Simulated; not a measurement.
Crystal: LuAs.

```
Lu As
1.0
     0.00000    2.83819    2.83819
     2.83819    0.00000    2.83819
     2.83819    2.83819    0.00000
Lu As
1 1
Direct
  0.50000 0.50000 0.50000
  0.00000 0.00000 0.00000
```

The cell is a database's computed one.

Base run:

```yaml
Program: an electronic-structure code
Functional: PBEsol
Potentials_or_basis: all-electron LAPW, non-relativistic
Cutoff: 242 eV (chosen from the basis error)
Basis_error_allowed: 0.001 eV/atom
k_mesh: 8 × 8 × 8
Occupations: fermi-dirac, width 0.05 eV
Spin: no spin polarisation
```

Its results: pressure 1.1 GPa.

Q: The run is repeated on the same cell with these changes: potentials or basis from all-electron LAPW, non-relativistic to all-electron PAW datasets made for the crystal. What comes out?

A: Pressure -2.8 GPa.

Caveats: relativity is left out, which matters for the heavier elements (some runs).

The runs don't all hold the same shells in valence.

Cost: of two timed runs behind this (PBEsol band structure; inputs of 2 atoms), the shorter took 16 s of wall time and the longer 23 s, on one thread of AMD EPYC 7R43 (Zen 3). The hosts were shared with other jobs. The program was a development build.
